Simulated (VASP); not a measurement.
The system is P2W.

```
P W
1.0
     1.58245   -5.57995    0.00000
     1.58245    5.57995    0.00000
     0.00000    0.00000    4.97320
P W
4 2
Cartesian
  1.5824 -0.7823 0.5804
  1.5824 0.7823 3.0670
  1.5824 -2.2543 3.9801
  1.5824 2.2543 1.4935
  1.5824 -4.5405 0.0000
  1.5824 4.5405 2.4866
```

Base run:

* Program: VASP 6.6.1
* Functional: PBE
* Potentials or basis: VASP PAW PBE potentials, release 64 (P, W_sv)
* Cutoff: 520 eV
* k mesh: 8 × 8 × 4
* Occupations: gaussian, width 0.1 eV
* Spin: no spin polarisation

Its results: band gap on the k mesh none (metal or under the smearing width); pressure 3.6 GPa; largest force 0.090 eV/Å.

Problem. The run is repeated on the same cell with these changes: functional from PBE to LDA; potentials or basis from VASP PAW PBE potentials, release 64 (P, W_sv) to VASP PAW LDA potentials, release 64 (P, W_sv). What comes out?

Solution. Band gap on the k mesh none (metal or under the smearing width); pressure -4.8 GPa; largest force 0.180 eV/Å.

Wall-clock times with 6 atoms in the input: LDA single point, 4.5 min; PBE single point, 4.5 min. They ran on one MPI rank of Intel Xeon Platinum 8375C (Ice Lake). Launch command: `mpirun -np 1 vasp_std > vasp.out`. The times give a sense of scale, and aren't a controlled comparison. The hosts were shared, so the times are rough.
